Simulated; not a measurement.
**VBrO (Pmmn): one cell, several electronic states**

Computed with an electronic-structure code (plane waves, PAW): PBEsol+U, U = 4.0 eV, J = 0.5 eV (Liechtenstein form) on V d, fully localised double counting, scalar-relativistic datasets, 420 eV, PAW set soft_2 (made for PBE), 6×5×3 mesh, Gaussian smearing of 0.05 eV.

```xyz
6
Lattice="3.3800 0.0000 0.0000 0.0000 3.7750 0.0000 0.0000 0.0000 8.4250" Properties=species:S:1:pos:R:3 pbc="T T T"
V     1.6900    1.8875    0.8762
V     0.0000    0.0000    7.5488
Br    0.0000    1.8875    2.7634
Br    1.6900    0.0000    5.6616
O     0.0000    1.8875    8.1133
O     1.6900    0.0000    0.3117
```

The structure is that of a cell as deposited in COD, unrelaxed.

Cell and atoms stay fixed, and the cell was started in 11 ways, without spin–orbit coupling. The starts were built for 2 d electrons on V, a formal count that the converged states needn't keep. Starting moments of the plain starts: V1 2.00; V2 -2.00 μB (atoms counted from 1).

Energies count from the lowest free state found; constrained states (a lock kept on the moments, or spin off) can lie above or below free ones. A natural orbital (eigenvector of a shell's occupation matrix) is counted as filled above 0.75 (0.9 in a metal) and as partly filled from 0.35 up to that; ↑ and ↓ are the spin channels.

| state | reached from | ΔE (meV/atom) | gap (eV) | P (GPa) | cell spin moment (μB) | site spin moments (μB) | shell filling | Hubbard energy (eV/cell) | flags |
| --- | --- | --- | --- | --- | --- | --- | --- | --- | --- |
| 1 | from atoms, symmetry kept, no search; from atoms, default search; random orbitals: single harmonics, high spin (draw 6); 3 more | 0.0 | 1.65 | 1.9 | 0.00 | V 1.49, -1.49 | V 2↑ 0↓, 3.31 e; V 0↑ 2↓, 3.31 e | 3.43 | – |
| 2 | random orbitals: random mixtures, high spin (draw 5) | 53.2 | 0.76 | 2.5 | 0.00 | V 1.50, -1.49 | V 2↑ 0↓, 3.31 e; V 0↑ 2↓, 3.32 e | 3.47 | possible saddle point, occupations loosely converged |
| 3 | random orbitals: single harmonics, high spin (draw 1) | 60.2 | 0.52 | 2.4 | 0.00 | V 1.51, -1.49 | V 2↑ 0↓, 3.31 e; V 0↑ 2↓, 3.32 e | 3.52 | – |
| 4 | random orbitals: pairs of harmonics, lower spin (1+1 electrons) (draw 8) | 71.4 | 1.60 | 1.7 | 2.00 | V 1.50 | V 1↑ 1↓, 3.33 e; V 2↑ 0↓, 3.31 e | 3.40 | occupations loosely converged |
| 5 | random orbitals: pairs of harmonics, high spin (draw 3) | 103.8 | 0.75 | 3.0 | 0.00 | V 1.50, -1.50 | V 2↑ 0↓, 3.31 e; V 0↑ 2↓, 3.31 e | 3.52 | occupations loosely converged |
| 6 | random orbitals: single harmonics, lower spin (1+1 electrons) (draw 4) | 251.1 | 0.38 | 2.3 | 0.00 | O -0.05, 0.05 | V 1↑ 1↓, 3.33 e | 3.46 | – |

The lowest free state (state 1) has 2 d electrons in filled orbitals, 2 of them unpaired, the high-spin filling, a gap of 1.65 eV. Its natural occupations are V1 spin up: 0.14 0.25 0.26 0.99 0.99; V1 spin down: 0.07 0.07 0.11 0.22 0.23; V2 spin up: 0.07 0.07 0.11 0.22 0.23; V2 spin down: 0.14 0.25 0.26 0.99 0.99. Since all bands are wholly filled or empty, the fractional occupations (0.11, 0.14, 0.22, 0.23, 0.25, 0.26) come from mixing of the shell with the neighbours' orbitals (covalency), not from partly filled bands.

State 2 lies 53.2 meV/atom higher, or 0.32 eV per cell. It has 2 d electrons in filled orbitals, 2 of them unpaired, the high-spin filling, a gap of 0.76 eV; natural occupations V1 spin up: 0.12 0.26 0.27 0.98 0.99; V1 spin down: 0.06 0.08 0.09 0.21 0.23; V2 spin up: 0.07 0.07 0.11 0.22 0.23; V2 spin down: 0.13 0.25 0.26 0.99 0.99. Both fill the same number of orbitals in each spin with the same magnetic order, so they differ in which orbitals are filled. The Hubbard term of the energy is 3.43 eV per cell in state 1 and 3.47 eV in state 2. The two differ by 0.05 eV, within U times the program's tolerance on the occupations (0.02), so the energy difference isn't parted into terms.

State 4 lies 71.4 meV/atom higher, or 0.43 eV per cell. It has a gap of 1.60 eV and a whole-number cell moment of 2 μB, as a collinear insulator must have; natural occupations V1 spin up: 0.07 0.13 0.24 0.24 0.99; V1 spin down: 0.07 0.12 0.24 0.24 0.99; V2 spin up: 0.14 0.25 0.26 0.99 0.99; V2 spin down: 0.06 0.07 0.11 0.22 0.22. On V1, N↑ − N↓ is 0.01 in size in state 4 against 1.94 in state 1: with fewer parallel spins, state 4 lacks part of the exchange energy behind Hund's first rule. Its Hubbard energy is 3.40 eV per cell, against 3.43 eV in state 1. The two differ by 0.03 eV, within U times the program's tolerance on the occupations (0.02), so the Hubbard term itself makes little of the difference of 0.43 eV per cell, though U shapes both states.

Every start opposed the V moments, so their parallel order wasn't tried.

In the lowest free state the fixed cell carries a pressure of 1.9 GPa and forces up to 0.54 eV/Å; relaxing would change energies and could change the order of close states.

Other starts might reach a lower state still. U wasn't fitted or computed for this material, so the results show what this U gives and needn't match the real solid. Gaps are Kohn–Sham gaps over the k-mesh alone and may be smaller between its points. Site moments are integrated in small spheres and here fall short of the shell's N↑ − N↓.

Time and hardware: 11 timed runs behind this (inputs of 6 atoms) took 9.8 s to 2.2 min of wall time each (median 27 s), on 4 threads of Arm Neoverse V2. Launch command: `dft run input.yaml --threads 4 --pin off --max-ram 6144MiB --backend cpu --events-out ev --progress --plain --runs-dir out`. The hosts were shared with other jobs. The program was a development build.
